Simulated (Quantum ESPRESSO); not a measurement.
The system is SrC2.

```
CELL_PARAMETERS angstrom
-2.05715 2.05715 3.38300
2.05715 -2.05715 3.38300
2.05715 2.05715 -3.38300
ATOMIC_POSITIONS crystal
Sr 0.00000 0.00000 0.00000
C 0.58800 0.58800 0.00000
C 0.41200 0.41200 0.00000
```

Base run:

| Property | Result |
| --- | --- |
| Program | Quantum ESPRESSO 7.5 |
| Functional | AM05 |
| Potentials or basis | GBRV 1.5 PBE |
| Cutoff | 612 eV |
| Density cutoff | 4898 eV |
| k mesh | 6 × 6 × 6, shifted |
| Occupations | fermi-dirac, width 0.05 eV |
| Spin | no spin polarisation |

Its results: pressure 6.8 GPa; largest force 7.467 eV/Å; electronic dielectric tensor (diagonal) 3.26, 3.26, 3.73.

The run is repeated on the same cell with these changes: functional from AM05 to BLYP. What comes out?

Pressure 8.8 GPa; largest force 6.435 eV/Å; electronic dielectric tensor (diagonal) 3.17, 3.17, 3.63.

BLYP binds less tightly than AM05, so the same cell stands under more pressure.

Caveats: the potentials were made for another functional, which shifts forces and pressure; the cell is more than 3 GPa from zero pressure, which shifts response properties.

Of two timed runs behind this (inputs of 3 atoms), the shorter needed 6.3 min of wall time and the longer 6.5 min, on one thread of Intel Xeon at 2.5 GHz (Skylake/Cascade Lake). The hosts were shared with other jobs.
